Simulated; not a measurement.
# NaNiO2 (C2/m): further runs

The runs below take NaNiO2 through relaxation of cell and atoms, with RPBE+D3(BJ), revPBE+D3(BJ).

All numbers are computed with an electronic-structure code; they aren't measurements. Logs are shortened: lines on timing, memory, paths and dates and some standing lists are left out, and cuts for length are marked.

## 1. The crystal as given

It takes space group C2/m (No. 12, monoclinic). Conventional cell: a = 5.330 Å, b = 2.860 Å, c = 5.590 Å, α = 90.00°, β = 110.50°, γ = 90.00°. Ni (site symmetry 2/m) is surrounded by 6 O at 1.95 to 2.17 Å. Na (site symmetry 2/m) has 6 O at 2.29 to 2.34 Å as nearest neighbours. O (site symmetry m) has 3 Ni at 1.95 to 2.17 Å as nearest neighbours.

## 2. Relaxation of cell and atoms, RPBE+D3(BJ), collinear spin, ferromagnetic start

The input, input.yaml:

```yaml
crystal:
  lattice:
    - [2.665, -1.43, 0.0]
    - [2.665, 1.43, 0.0]
    - [-1.9576592612, 0.0, 5.2359975379]
  atoms:
    - { symbol: Ni, position: [0.0, 0.0, 0.0], spin: 1.0 }
    - { symbol: Na, position: [0.5, 0.5, 0.5] }
    - { symbol: O, position: [0.722, 0.722, 0.205] }
    - { symbol: O, position: [0.278, 0.278, 0.795] }
hamiltonian:
  xc: rpbe
  pseudopotentials: { kind: paw }
  dispersion: d3bj
magnetization:
  spin_polarized: true
kpoints:
  mp_grid: { grid: [11, 11, 5] }
scf:
  occupations: { method: fermi_dirac, width: 0.05 }
output:
  forces: true
  stress: true
relax:
  f_tol: 0.01
  max_steps: 40
  cell: { stress_tol: 0.05 }
```

Potentials or basis: built-in PAW.

Started as:

```console
$ dft run input.yaml --threads 2 --pin off --max-ram 5632MiB --backend cpu --events-out ev --progress --plain --runs-dir out
```

Output:

```text
Warning: RAYON_NUM_THREADS=2 ignored (pool sized by the plan → 2); use --threads N
Engine: dft, x86_64-unknown-linux-gnu
Pseudopotentials: kind: paw
Pseudopotential: Ni, paw, valence charge 18, recommended cutoff 420 eV (normal), Ni.paw
Pseudopotential: Na, paw, valence charge 9, recommended cutoff 420 eV (normal), Na.paw
Pseudopotential: O, paw, valence charge 6, recommended cutoff 420 eV (normal), O.paw
Functional definition: RPBE
  parameter kappa = 0.804
  parameter beta = 0.06672455060314922
  exchange = rpbe_x(kappa = kappa, mu = beta*pi^2/3)
  correlation = pbe_c(beta = beta)
Crystal: 4 atoms, lattice volume = 39.908 Å³
Basis set: ecut = 420 eV, 775 PW (Γ), exchange–correlation on 48×48×80 points (8 copies of the dense FFT grid, shifted against one another)
Bands: 24, of which v1, the nominal top of the filled ones, is band 20 counted from 1 (19 counted from 0)
Symmetry: 4 space group operations
Space group: C2/m (ITA 12), of the structure as read, at distance tolerance 3.4e-5 Å
Magnetic group: BNS 12.58 (UNI 65), of the structure as read, at distance tolerance 3.4e-5 Å
k-points: 168 of 605
Non-local potential: Ni, projectors of the file, l = 0: 3, l = 1: 2, l = 2: 3, l = 3: 1
Non-local potential: Na, projectors of the file, l = 0: 3, l = 1: 2, l = 2: 1
Non-local potential: O, projectors of the file, l = 0: 2, l = 1: 2, l = 2: 1
PAW form: soft (Blöchl's): semilocal exchange-correlation on the pseudo side does not see the compensation charge
PAW frozen core: Ni, regenerated for the run's functional, and the local potential with it (the file was generated under x = pbe(κ = 0.804, μ = 0.2195149727645171), c = pbe(β = 0.06672455060314922))
PAW frozen core: Na, regenerated for the run's functional, and the local potential with it (the file was generated under x = pbe(κ = 0.804, μ = 0.2195149727645171), c = pbe(β = 0.06672455060314922))
PAW frozen core: O, regenerated for the run's functional, and the local potential with it (the file was generated under x = pbe(κ = 0.804, μ = 0.2195149727645171), c = pbe(β = 0.06672455060314922))
PAW one-centre angular grid: Ni, 590 points (default); XC on 64 Gauss nodes
PAW one-centre angular grid: Na, 110 points (default); XC on 64 Gauss nodes
PAW one-centre angular grid: O, 110 points (default); XC on 64 Gauss nodes
Initial density: superposition of atomic densities (chi_scale 0.1, normalization cell, long waves kept (reshape's long-wave potential 0.10 eV rms))
Starting moments: Σ|m| = 1 μB on 1 of 4 sites
Initial wavefunctions: pseudopotential atomic-orbital guess
Functional: x = rpbe, c = pbe(β = 0.06672455060314922)
SCF iter   1: F=—  HF=-8475.800019 eV  |F-HF|=—  |Δ(HF+E_count)|=         —  Δρ=9.80e-2 (↑7.98e-2 ↓9.80e-2)  dr2=7.19e0  dr2_m=1.94e-1  M=0.994 μB ∫|m|=1.006 μB  β_m=0.30  ethr=3.10e-3  ⟨swp⟩=5.5  Hψ=31175  notcnv=0
Mixer restart at iter 1: flushing history
[... 142 lines left out ...]
SCF iter   4: F=—  HF=-8476.093158 eV  |F-HF|=—  |Δ(HF+E_count)|=   3.85e-8  Δρ=2.41e-6 (↑2.41e-6 ↓1.44e-6)  dr2=1.29e-9  dr2_m=3.61e-10  M=1.000 μB ∫|m|=1.031 μB  β_m=0.55  ethr=7.50e-12  ⟨swp⟩=2.0  Hψ=14296  notcnv=0
SCF iter   5: F=—  HF=-8476.093158 eV  |F-HF|=—  |Δ(HF+E_count)|=   9.04e-9  Δρ=9.22e-7 (↑2.88e-7 ↓9.22e-7)  dr2=2.29e-10  dr2_m=8.35e-11  M=1.000 μB ∫|m|=1.031 μB  β_m=0.77  ethr=3.30e-12  ⟨swp⟩=2.0  Hψ=11806  notcnv=0
SCF iter   6: F=—  HF=-8476.093158 eV  |F-HF|=—  |Δ(HF+E_count)|=  5.13e-10  Δρ=2.64e-7 (↑1.37e-7 ↓2.64e-7)  dr2=3.58e-11  dr2_m=3.08e-12  M=1.000 μB ∫|m|=1.031 μB  β_m=0.74  ethr=1.00e-12  ⟨swp⟩=2.0  Hψ=11260  notcnv=0
SCF iter   7: F=-8476.093158 eV  HF=-8476.093158 eV  |F-HF|=2.55e-11  |Δ(HF+E_count)|=  2.91e-11  Δρ=1.92e-7 (↑1.40e-7 ↓1.92e-7)  dr2=2.71e-11  dr2_m=1.06e-12  M=1.000 μB ∫|m|=1.031 μB  ethr=1.00e-12  ⟨swp⟩=3.0  Hψ=29783  notcnv=0
SCF 10 converged in 7 iterations: F = -8476.093158 eV  dr2 = 2.71e-11
relax step  10: F+E_penalty+E_count = -8476.09315802 eV  Δ(F+E_penalty+E_count) = +3.194e-4 eV  max|allowed force component| = 2.125e-3 eV/Å  Δτ_max = 0.0000 Å  P = -0.018 GPa  Ω = 36.209 Å³  stress off target by 3.45e-2 GPa  SCF on the basis re-selected at this cell (its energy is not comparable with the rows above)  (7 SCF iters)
basis re-selected at this cell: Δ(F+E_penalty+E_count) = +3.194e-4 eV, ΔP = -0.012 GPa vs the last step (what re-selecting the basis moved, of the pressure what is left beyond the Pulay correction that the steps carried, after the strain that the cell walked since its last selection, with what the two solves' SCF thresholds leave and, on support functions, any second-order correction that the steps lacked; it is no measure of the basis error at this ecutwfc). This SCF's stress stands 3.45e-2 GPa from its target on what of the cell is left free (relax.cell.stress_tol is 5.00e-2 GPa) and its largest allowed force component is 2.12e-3 eV/Å (relax.f_tol is 1.00e-2 eV/Å): within both
SCF converged after 7 iterations
Magnetization: 1.0000 μB (20.0000 up, 19.0000 down)
Absolute magnetization: 1.0309 μB (∫|ρ↑−ρ↓|, with the PAW one-centre terms)
Spin contamination: 0.0079 ħ² per cell (⟨S²⟩ above its minimum at these occupations)
Per-site moments (μB) at R_I (Å): [(0.7239079503732387, 0.7805966489925282), (0.004483281375362431, 0.9197793180794233), (0.11123727780253358, 0.7805966489925282), (0.11123727780253362, 0.7805966489925286)]
Free energy (F): -8476.093158 eV
Harris-Foulkes:  -8476.093158 eV  (|F-HF|=2.55e-11)
Internal energy: -8476.087503 eV  (E = F + TS)
E sigma→0 (E₀):  -8476.090330 eV
Entropy (-TS):   -0.005655 eV (-1.414 meV/atom)
Fermi energy:    11.604317 eV
--- Per-component energies (eV) ---
  E_band       = -530.104678
  E_kinetic    = 753.887348
  E_local      = -5979.672964  (includes V_loc(G=0)·N_el)
  E_nonlocal   = 843.760980
  E_hartree    = 2412.978251
  E_xc         = -273.705070
  E_vxc        = -349.968347  (∫ρ·V_xc dr)
  E_paw        = -2214.392943  (= ΣΔE_a)
  E_vpaw       = -624.072874  (= ΣTr[D̂ρ^β])
  E_aug_tail   = 0.005001  (compensation charges beyond the density's cutoff)
  E_ewald      = -4014.007174
  E_disp       = -4.829766  (pairwise vdW)
  E_core_change = -0.111167  (= ΣΔE_core)
  E_smearing   = -0.005655  (= −TS)
  E_closure    = -0.000000  (closes the sum)
  Σ components = -8476.093158   (vs F -8476.093158, Δ=0.00e0)
--- Forces (eV/Å), atoms counted from 1 ---
  atom   1  Ni    -0.00000000     0.00000000     0.00000000
  atom   2  Na     0.00000000     0.00000000     0.00000000
  atom   3  O     -0.00069343     0.00000000    -0.00212483
  atom   4  O      0.00069343     0.00000000     0.00212483
  max |Σ_I F_I| component: 4.34e-19 eV/Å
--- Stress (GPa, compression-positive) ---
       -0.028067       0.000000      -0.004972
        0.000000       0.006190       0.000000
       -0.004972       0.000000      -0.030669
  P = ⅓ Tr σ = -0.0175 GPa (-0.175 kbar)
--- Relaxed structure (8 steps of the walk, 7 accepted, 2 SCFs on fresh bases) ---
  F+E_penalty+E_count = -8476.09315802 eV   max|allowed force component| = 2.125e-3 eV/Å   (the final SCF, on the basis selected at the relaxed cell)
  cell:  # Å, volume = 36.2086 Å³
    - [2.592596815661981, -1.4035329236750846, 0.016982656716705125]
    - [2.592596815661981, 1.4035329236750846, 0.016982656716705125]
    - [-1.8711069485863552, 0.0, 4.963093141095463]
  atoms:
    - { symbol: Ni, position: [7.29604850193585e-21, 7.29604850193585e-21, 1.2941685951884835e-20] }
    - { symbol: Na, position: [0.4999999999999999, 0.4999999999999999, 0.49999999999999994] }
    - { symbol: O, position: [0.720327706277821, 0.720327706277821, 0.20290684527203842] }
    - { symbol: O, position: [0.27967229372217894, 0.27967229372217894, 0.7970931547279614] }
```

Wall time 44 s (2 threads of Intel Xeon 6975P-C (Granite Rapids), shared host); peak memory 0.61 GiB.

Results:

```
Free energy                            : -8476.0932 eV
Relaxed volume                         : 9.05 Å³/atom
Relaxed cell                           : a = 2.948 Å, b = 2.948 Å, c = 5.304 Å, α = 107.75°, β = 107.75°, γ = 56.86°
Space group after relaxing (to 0.05 Å) : C2/m (No. 12)
Energy gained by relaxing              : 50.7 meV/atom
Ionic steps                            : 9
Pressure after relaxing                : 0.0 GPa
Net moment                             : 1.00 μB per cell
Absolute moment                        : 1.03 μB per cell
Site moments                           : Ni +0.72; Na +0.00; O +0.11 μB
```

Forces on the atoms (eV/Å):
```
Ni   0.000  0.000  0.000
Na   0.000  0.000  0.000
O   -0.001  0.000 -0.002
O    0.001  0.000  0.002
```

Step by step:
```
step  energy change (eV)  largest force (eV/Å)  volume (Å³)
   1              0.0000                0.8121        39.91
   2             -0.1524                0.4160        38.10
   3             -0.2102                0.0649        35.91
   4             -0.2110                0.0090        36.33
   5             -0.2111                0.0055        36.29
   6             -0.2112                0.0017        36.29
   7             -0.2028                0.0025        36.29
   8             -0.2032                0.0021        36.21
   9             -0.2029                0.0022        36.21
```

Final structure:
```
Ni Na O
1.0
     2.59260   -1.40353    0.01698
     2.59260    1.40353    0.01698
    -1.87111    0.00000    4.96309
Ni Na O
1 1 2
Direct
  0.00000 0.00000 0.00000
  0.50000 0.50000 0.50000
  0.72033 0.72033 0.20291
  0.27967 0.27967 0.79709
```

Caveat: the plane-wave basis is chosen anew once the cell has moved, so the energies of steps on either side of that aren't comparable; the pressure holds a Pulay correction of +0.6 GPa for the finite cutoff; a cell with one magnetic atom can't hold antiferromagnetic order, which such compounds often take; the PAW data sets come from PBE, with cores solved anew for the run's functional, which leaves a small shift of forces and pressure.

## 3. Relaxation of cell and atoms, revPBE+D3(BJ), collinear spin, ferromagnetic start

Edit input.yaml of step 2 so:

```diff
@@ -11,3 +11,3 @@
 hamiltonian:
-  xc: rpbe
+  xc: revpbe
   pseudopotentials: { kind: paw }
```

Potentials or basis: built-in PAW.

Started as:

```console
$ dft run input.yaml --threads 2 --pin off --max-ram 5632MiB --backend cpu --events-out ev --progress --plain --runs-dir out
```

Run time: 37 s. Hardware: 2 threads of Intel Xeon 6975P-C (Granite Rapids), shared host; peak memory 0.6 GiB.

It converged, with:

```
Free energy                            : -8470.2804 eV
Relaxed volume                         : 9.90 Å³/atom
Relaxed cell                           : a = 3.042 Å, b = 3.042 Å, c = 5.536 Å, α = 108.27°, β = 108.27°, γ = 55.74°
Space group after relaxing (to 0.05 Å) : C2/m (No. 12)
Energy gained by relaxing              : 12.4 meV/atom
Ionic steps                            : 9
Pressure after relaxing                : 0.0 GPa
Net moment                             : 1.00 μB per cell
Absolute moment                        : 1.03 μB per cell
Site moments                           : Ni +0.72; Na +0.00; O +0.11 μB
```

Step by step:
| step | energy change (eV) | largest force (eV/Å) | volume (Å³) |
| --- | --- | --- | --- |
| 1 | 0.0000 | 0.8663 | 39.91 |
| 2 | -0.0361 | 0.4310 | 39.77 |
| 3 | -0.0493 | 0.0582 | 39.46 |
| 4 | -0.0501 | 0.0452 | 39.53 |
| 5 | -0.0507 | 0.0053 | 39.60 |
| 6 | -0.0507 | 0.0002 | 39.60 |
| 7 | -0.0497 | 0.0002 | 39.60 |
| 8 | -0.0497 | 0.0004 | 39.59 |
| 9 | -0.0497 | 0.0003 | 39.59 |

Final structure:
```yaml
crystal:
  lattice:
    - [2.68928, -1.42203, 0.00301]
    - [2.68928, 1.42203, 0.00301]
    - [-1.96958, 0.00000, 5.17408]
  atoms:
    - { symbol: Ni, position: [0.00000, 0.00000, 0.00000] }
    - { symbol: Na, position: [0.50000, 0.50000, 0.50000] }
    - { symbol: O, position: [0.71364, 0.71364, 0.19743] }
    - { symbol: O, position: [0.28636, 0.28636, 0.80257] }
```

Caveat: the plane-wave basis is chosen anew once the cell has moved, so the energies of steps on either side of that aren't comparable; the pressure holds a Pulay correction of +0.6 GPa for the finite cutoff; a cell with one magnetic atom can't hold antiferromagnetic order, which such compounds often take; the PAW data sets come from PBE, with cores solved anew for the run's functional, which leaves a small shift of forces and pressure.
